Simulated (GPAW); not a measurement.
# GaIr (Pm-3m) in GPAW: convergence with grid spacing (A)

Aim: find how far grid spacing (A) must go before the results for GaIr settle, at RPBE. This setting moves, with any that are tied to it; all else stays.

Program: GPAW 26.7.0. These are calculated values, not measurements. Logs are shortened: lines on timing, memory, paths and dates and some standing lists are left out, and cuts for length are marked. The log counts tension as positive stress, the text compression.

### Step 1. Starting point

Symmetry: Pm-3m, No. 221, cubic system. Conventional cell: a = 3.004 Å, b = 3.004 Å, c = 3.004 Å, α = 90.00°, β = 90.00°, γ = 90.00°. Around Ir (site symmetry m-3m) lie 8 Ga at 2.60 Å. Ga (site symmetry m-3m) has 8 Ir at 2.60 Å as nearest neighbours.

### Step 2. With grid spacing (A) 0.26

File run.py:

```python
from ase import Atoms
from ase.dft.bandgap import bandgap
from ase.io import write
from gpaw import GPAW

atoms = Atoms(['Ir', 'Ga'],
              cell=[[3.004, 0.0, 0.0],
                    [0.0, 3.004, 0.0],
                    [0.0, 0.0, 3.004]],
              scaled_positions=[[0.5, 0.5, 0.5],
                                [0.0, 0.0, 0.0]],
              pbc=True)

calc = GPAW(mode='fd',
            h=0.26,
            xc='RPBE',
            kpts={'size': (9, 9, 9), 'gamma': True},
            occupations={'name': 'fermi-dirac', 'width': 0.05},
            nbands=19,
            convergence={'density': 1e-05, 'energy': 1e-05},
            maxiter=100,
            txt='gpaw.txt')
atoms.calc = calc
energy = atoms.get_potential_energy()
forces = atoms.get_forces()
calc.write('gs.gpw')
write('result.traj', atoms)
print(f'Energy: {energy:.6f} eV')
print('Forces (eV/A):')
print(forces.round(4))
print('Fermi level:', round(calc.get_fermi_level(), 4), 'eV')
print(f'Gap: {bandgap(calc)[0]:.4f} eV, direct: {bandgap(calc, direct=True)[0]:.4f} eV')
```

Potentials or basis: the program's PAW data sets (release 1.2.1) made for this functional, fd.

Launch:

```bash
OMP_NUM_THREADS=1 python run.py
```

gpaw.txt:

```text
__  _  _
 | _ |_)|_||  |
 |__||  | ||/\| - 26.7.0

Input parameters:
  mode=FD(),
  convergence={'density': 1e-05, 'energy': 1e-05},
  h=0.26,
  kpts=MonkhorstPack(size=(9, 9, 9), gamma=True),
  maxiter=100,
  nbands=19,
  occupations=Occupations(name='fermi-dirac', width=0.05),
  xc=XC(name='RPBE')

Diagonalizing LCAO Hamiltonian
Converting LCAO to fd mode
   .------.
  /|      |
 * |      |
 | | Ir   |
 | .------.
 |/      /
 Ga-----*

Atoms  # Å, Bohr magnetons
|   | symbol |        x |        y |        z |    initial magnetic moments |
|---|--------|----------|----------|----------|-----------------------------|
| 0 |     Ir | 1.502000 | 1.502000 | 1.502000 | ( 0.0000,  0.0000,  0.0000) |
| 1 |     Ga | 0.000000 | 0.000000 | 0.000000 | ( 0.0000,  0.0000,  0.0000) |

Unit cell  # Å
| periodic |        x |        y |        z |  lengths |    angles |
|----------|----------|----------|----------|----------|-----------|
|      yes | 3.004000 | 0.000000 | 0.000000 | 3.004000 | 90.000000 |
|      yes | 0.000000 | 3.004000 | 0.000000 | 3.004000 | 90.000000 |
|      yes | 0.000000 | 0.000000 | 3.004000 | 3.004000 | 90.000000 |

Number of symmetries: 48
Symmetry operations  # r_c * U_cc + t_c -> r_c
|    | kind |            matrix            |
|----|------|------------------------------|
|  0 |  E   |  1, 0, 0,  0, 1, 0,  0, 0, 1 |
|  1 |  σ   |  1, 0, 0,  0, 1, 0,  0, 0,-1 |
|  2 |  σ   |  1, 0, 0,  0, 0, 1,  0, 1, 0 |
|  3 |  C4  |  1, 0, 0,  0, 0, 1,  0,-1, 0 |
|  4 |  C4  |  1, 0, 0,  0, 0,-1,  0, 1, 0 |
|  5 |  σ   |  1, 0, 0,  0, 0,-1,  0,-1, 0 |
|  6 |  σ   |  1, 0, 0,  0,-1, 0,  0, 0, 1 |
|  7 |  C2  |  1, 0, 0,  0,-1, 0,  0, 0,-1 |
|  8 |  σ   |  0, 1, 0,  1, 0, 0,  0, 0, 1 |
|  9 |  C2  |  0, 1, 0,  1, 0, 0,  0, 0,-1 |
| 10 |  C3  |  0, 1, 0,  0, 0, 1,  1, 0, 0 |
| 11 |  S6  |  0, 1, 0,  0, 0, 1, -1, 0, 0 |
| 12 |  S6  |  0, 1, 0,  0, 0,-1,  1, 0, 0 |
| 13 |  C3  |  0, 1, 0,  0, 0,-1, -1, 0, 0 |
| 14 |  C4  |  0, 1, 0, -1, 0, 0,  0, 0, 1 |
| 15 |  S4  |  0, 1, 0, -1, 0, 0,  0, 0,-1 |
| 16 |  C3  |  0, 0, 1,  1, 0, 0,  0, 1, 0 |
[... 143 lines left out ...]
  Fourier metric: weight=20.0, sigma=0.015

occupation numbers:
  Fermi-Dirac:
    width: 0.0500  # eV

FastPoissonSolver using
    Stencil: 6*3+1=19 point O(h^6) finite-difference Laplacian
    FFT axes: [np.int64(0), np.int64(1), np.int64(2)]
    FST axes: []

xc functional:
  name: RPBE with 2 nearest neighbor stencil
interpolation: tri-quintic # 5. degree polynomial

convergence criteria:
- Maximum integral of absolute [dens]ity change: 1e-05 electrons / valence electron
- Maximum [total energy] change in last 3 cyles: 1e-05 eV / valence electron
- Maximum integral of absolute [eigenst]ate change: 4e-08 eV^2 / valence electron
maximum number of iterations: 100

SCF iterations
|iter     | |      energy | eigst |  dens |
|---------|-|-------------|-------|-------|
|iter:   1| |  -12.010216 | +0.39 |       |
|iter:   2| |  -12.025933 | -0.84 | -1.34 |
|iter:   3| |  -12.008332 | -1.30 | -1.38 |
|iter:   4| |  -12.020953 | -1.59 | -1.80 |
|iter:   5| |  -12.023330 | -2.24 | -2.39 |
|iter:   6| |  -12.023780 | -2.57 | -2.64 |
|iter:   7| |  -12.023929 | -3.13 | -3.53 |
|iter:   8| |  -12.023981 | -3.55 | -3.93 |
|iter:   9| |  -12.024001c| -4.03 | -4.47 |
|iter:  10| |  -12.024007c| -4.51 | -4.33 |
|iter:  11| |  -12.024009c| -5.00 | -4.79 |
|iter:  12| |  -12.024010c| -5.43 | -5.10c|
|iter:  13| |  -12.024010c| -5.96 | -5.72c|
|iter:  14| |  -12.024010c| -6.35 | -5.55c|
|iter:  15| |  -12.024010c| -6.88 | -6.18c|
|iter:  16| |  -12.024010c| -7.29 | -6.19c|
|iter:  17| |  -12.024010c| -7.68c| -6.67c|

Converged in 17 steps
Energy contributions relative to reference atoms: (reference = -537389.486160)

Energy contributions:
  Kinetic:          35.354124
  Coulomb:         -28.894515
  Zero:             -0.142035
  External:          0.000000
  Xc:              -18.338815
  Entropy:          -0.005538
  Spinorbit:         0.000000
  ----------------------------
  Free energy:     -12.026780
  Extrapolated:    -12.024010

dipole moment: (-7.580074, -7.580074, -7.580074)  # |e|*Ang

Fermi level: 13.149
Eigenvalues  # (at kpt = [0.000, 0.000, 0.000])
| band index |      eig [eV] | occ [0-2] |
|------------|---------------|-----------|
|          0 |       -36.349 |     2.000 |
|          1 |       -36.349 |     2.000 |
|          2 |       -36.349 |     2.000 |
|          3 |         0.107 |     2.000 |
|          4 |         7.755 |     2.000 |
|          5 |         7.755 |     2.000 |
[... 9 lines left out ...]
|         15 |        31.278 |     0.000 |
|         16 |        33.863 |     0.000 |
|        ... |               |           |
|         18 |        34.700 |     0.000 |

No gap
No difference between direct/indirect transitions

Forces  # eV/Ang
|        x |        y |        z |
|----------|----------|----------|
|  0.00000 |  0.00000 |  0.00000 |  # Ir   0
| -0.00000 | -0.00000 | -0.00000 |  # Ga   1

# Writing to gs.gpw (mode='')
```

stdout:

```text
Energy: -12.024010 eV
Forces (eV/A):
[[ 0.  0.  0.]
 [-0. -0. -0.]]
Fermi level: 13.1489 eV
Gap: 0.0000 eV, direct: 0.0000 eV
```

Wall time 27 s (1 thread of Arm Neoverse V1, shared host); peak memory 0.17 GiB.

Results:

```yaml
Free_energy: -12.0268 eV
Band_gap_on_the_k_mesh: none (metal or under the smearing width)
```

### Step 3. With grid spacing (A) 0.23

Changes to run.py since step 2:

```diff
@@ -14,3 +14,3 @@
 calc = GPAW(mode='fd',
-            h=0.26,
+            h=0.23,
             xc='RPBE',
```

Potentials or basis: the program's PAW data sets (release 1.2.1) made for this functional, fd.

Launch:

```bash
OMP_NUM_THREADS=1 python run.py
```

Wall time 27 s (1 thread of Arm Neoverse V1, shared host); peak memory 0.17 GiB.

Results:

| Property | Result |
| --- | --- |
| Free energy | -12.0268 eV |
| Band gap on the k mesh | none (metal or under the smearing width) |

### Step 4. With grid spacing (A) 0.2

Changes to run.py since step 3:

```diff
@@ -14,3 +14,3 @@
 calc = GPAW(mode='fd',
-            h=0.23,
+            h=0.2,
             xc='RPBE',
```

Launch:

```bash
OMP_NUM_THREADS=1 python run.py
```

Run time: 49 s. Hardware: 1 thread of Arm Neoverse V1, shared host; peak memory 0.25 GiB.

It converged, with:

```
Free energy            : -11.9759 eV
Band gap on the k mesh : none (metal or under the smearing width)
```

### Step 5. With grid spacing (A) 0.18

Changes to run.py since step 4:

```diff
@@ -14,3 +14,3 @@
 calc = GPAW(mode='fd',
-            h=0.2,
+            h=0.18,
             xc='RPBE',
```

Launch:

```bash
OMP_NUM_THREADS=1 python run.py
```

Wall time 49 s (1 thread of Arm Neoverse V1, shared host); peak memory 0.25 GiB.

The run converged. Its results:

```
Free energy            : -11.9759 eV
Band gap on the k mesh : none (metal or under the smearing width)
```

### Step 6. With grid spacing (A) 0.16

Changes to run.py since step 5:

```diff
@@ -14,3 +14,3 @@
 calc = GPAW(mode='fd',
-            h=0.18,
+            h=0.16,
             xc='RPBE',
```

Potentials or basis: the program's PAW data sets (release 1.2.1) made for this functional, fd.

Launch:

```bash
OMP_NUM_THREADS=1 python run.py
```

Wall time 92 s (1 thread of Arm Neoverse V1, shared host); peak memory 0.38 GiB.

Results (log left out):

```yaml
Free_energy: -11.9651 eV
Band_gap_on_the_k_mesh: none (metal or under the smearing width)
```

### Step 7. With grid spacing (A) 0.14

Changes to run.py since step 6:

```diff
@@ -14,3 +14,3 @@
 calc = GPAW(mode='fd',
-            h=0.16,
+            h=0.14,
             xc='RPBE',
```

Launch:

```bash
OMP_NUM_THREADS=1 python run.py
```

Wall time 92 s (1 thread of Arm Neoverse V1, shared host); peak memory 0.38 GiB.

Results (log left out):

* Free energy: -11.9651 eV
* Band gap on the k mesh: none (metal or under the smearing width)

### Step 8. With grid spacing (A) 0.12

Changes to run.py since step 7:

```diff
@@ -14,3 +14,3 @@
 calc = GPAW(mode='fd',
-            h=0.14,
+            h=0.12,
             xc='RPBE',
```

Launch:

```bash
OMP_NUM_THREADS=1 python run.py
```

It took 2.8 min on 1 thread of Arm Neoverse V1, shared host; peak memory 0.57 GiB.

Results (log left out):

```
Free energy            : -11.9634 eV
Band gap on the k mesh : none (metal or under the smearing width)
```

### Step 9. Result

| grid spacing (A) | energy less the tightest run, at zero smearing (meV/atom) | SCF cycles | CPU time (s) | peak memory (GiB) |
| --- | --- | --- | --- | --- |
| 0.26 | -31.67 | 17 | 27 | 0.17 |
| 0.23 | -31.67 | 17 | 27 | 0.17 |
| 0.2 | -6.24 | 15 | 49 | 0.25 |
| 0.18 | -6.24 | 15 | 49 | 0.25 |
| 0.16 | -0.83 | 16 | 92 | 0.38 |
| 0.14 | -0.83 | 16 | 92 | 0.38 |
| 0.12 | 0.00 | 18 | 170 | 0.57 |

Against the tightest run, the energy stays within 1 meV/atom from 0.16 on. The tightest run that finished is the yardstick and may itself not be fully converged.

Caveats: the real-space grid adds noise to forces.
